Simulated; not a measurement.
The cell is the one relaxed in the Materials Project (mp-11249), not relaxed further here; entries there can be hypothetical.

An input for LuAu: DFT, PBE, all-electron LAPW, scalar-relativistic.

```yaml
crystal:
  lattice:
    - [3.49664842, 0.0, 0.0]
    - [0.0, 3.49664842, 0.0]
    - [0.0, 0.0, 3.49664842]
  atoms:
    - { symbol: Lu, position: [0.5, 0.5, 0.5] }
    - { symbol: Au, position: [0.0, 0.0, 0.0] }
kpoints:
  mp_grid: { grid: [12, 12, 12] }
scf:
  occupations: { method: fermi_dirac, width: 0.05 }
hamiltonian:
  xc: pbe
  pseudopotentials: { kind: all_electron, lapw: { basis_error: 0.03 } }
output:
  forces: true
  stress: true
  eigenvalues: true
```

Set-up and iterations as logged by the program (the results part is left out, to be predicted):

```
LAPW: plane waves up to 6.277 Å⁻¹, error target 3.0e-2 eV per atom; small_component_spin mean_spin; Lu in spheres of 1.527 Å, 35 of its electrons in bands, Dirac shells []; Au in spheres of 1.501 Å, 33 of its electrons in bands, Dirac shells []
Engine: dft
Pseudopotentials: kind: all_electron
Pseudopotential: Lu, LAPW, valence charge 35, Koelling and Harmon's equation, gaussian nucleus
Pseudopotential: Au, LAPW, valence charge 33, Koelling and Harmon's equation, gaussian nucleus
Functional definition: PBE
  parameter kappa = 0.804
  parameter beta = 0.06672455060314922
  exchange = pbe_x(kappa = kappa, mu = beta*pi^2/3)
  correlation = pbe_c(beta = beta)
Crystal: 2 atoms, lattice volume = 42.752 Å³
Basis set: ecut = 150.09222716970856 eV, 179 PW (Γ), exchange–correlation at level 2
Bands: 41, of which v1, the nominal top of the filled ones, is band 34 counted from 1 (33 counted from 0)
Symmetry: 48 space group operations
Space group: Pm-3m (ITA 221), of the structure as read, at distance tolerance 3.5e-5 Å
k-points: 84 of 1728
Non-local potential: Lu, projectors of the file, none
Non-local potential: Au, projectors of the file, none
Initial density: superposition of atomic densities (chi_scale 0.1, normalization cell, long waves kept (reshape's long-wave potential 0.00 eV rms))
Initial wavefunctions: plane waves of lowest kinetic energy (no species holds an atomic orbital)
Functional: x = pbe(κ = 0.804, μ = 0.2195149727645171), c = pbe(β = 0.06672455060314922)
iter 1 solved again at ethr=3.58e-4 eV; its pass at ethr=1.00e-1 eV (dr2=2.44e-1 eV) is discarded
SCF iter   1: F=—  HF=-913470.434600 eV  |F-HF|=—  |Δ(HF+E_count)|=         —  Δρ=2.55e-2  dr2=2.44e-1  ethr=3.58e-4  ⟨swp⟩=2.6  Hψ=21361  notcnv=0
SCF iter   2: F=—  HF=-913470.024680 eV  |F-HF|=—  |Δ(HF+E_count)|=   4.10e-1  Δρ=1.87e-2  dr2=3.45e-1  ethr=3.58e-4  ⟨swp⟩=3.0  Hψ=11445  notcnv=0
SCF iter   3: F=—  HF=-913469.667706 eV  |F-HF|=—  |Δ(HF+E_count)|=   3.57e-1  Δρ=1.11e-2  dr2=9.56e-2  ethr=3.58e-4  ⟨swp⟩=2.0  Hψ=10424  notcnv=0
SCF iter   4: F=—  HF=-913469.648996 eV  |F-HF|=—  |Δ(HF+E_count)|=   1.87e-2  Δρ=5.27e-3  dr2=2.44e-2  ethr=1.41e-4  ⟨swp⟩=2.0  Hψ=10197  notcnv=0
SCF iter   5: F=—  HF=-913469.647103 eV  |F-HF|=—  |Δ(HF+E_count)|=   1.89e-3  Δρ=3.17e-3  dr2=9.28e-3  ethr=3.58e-5  ⟨swp⟩=2.0  Hψ=10090  notcnv=0
iter 6 solved again at ethr=1.25e-6 eV; its pass at ethr=1.37e-5 eV (dr2=8.53e-4 eV) is discarded
SCF iter   6: F=—  HF=-913469.650711 eV  |F-HF|=—  |Δ(HF+E_count)|=   3.61e-3  Δρ=1.08e-3  dr2=8.53e-4  ethr=1.25e-6  ⟨swp⟩=2.0  Hψ=17362  notcnv=0
SCF iter   7: F=—  HF=-913469.645116 eV  |F-HF|=—  |Δ(HF+E_count)|=   5.60e-3  Δρ=8.35e-4  dr2=6.18e-4  ethr=1.25e-6  ⟨swp⟩=2.0  Hψ=10278  notcnv=0
SCF iter   8: F=—  HF=-913469.644904 eV  |F-HF|=—  |Δ(HF+E_count)|=   2.12e-4  Δρ=4.03e-4  dr2=6.90e-5  ethr=9.09e-7  ⟨swp⟩=2.0  Hψ=10276  notcnv=0
SCF iter   9: F=—  HF=-913469.644916 eV  |F-HF|=—  |Δ(HF+E_count)|=   1.21e-5  Δρ=1.23e-4  dr2=9.40e-6  ethr=1.01e-7  ⟨swp⟩=2.0  Hψ=10276  notcnv=0
SCF iter  10: F=—  HF=-913469.644917 eV  |F-HF|=—  |Δ(HF+E_count)|=   5.80e-7  Δρ=2.95e-5  dr2=2.94e-7  ethr=1.38e-8  ⟨swp⟩=2.4  Hψ=10320  notcnv=0
SCF iter  11: F=-913469.644917 eV  HF=-913469.644917 eV  |F-HF|=2.05e-8  |Δ(HF+E_count)|=   1.15e-7  Δρ=1.05e-5  dr2=4.45e-8  ethr=4.33e-10  ⟨swp⟩=2.5  Hψ=10321  notcnv=0
```

(1) What pressure will this run report?

Results:

(1) 3.23 GPa (positive in compression).

Timing: the run behind this (2 atoms in its input) took 18 s of wall time on one thread (processor not recorded). The program was a development build.
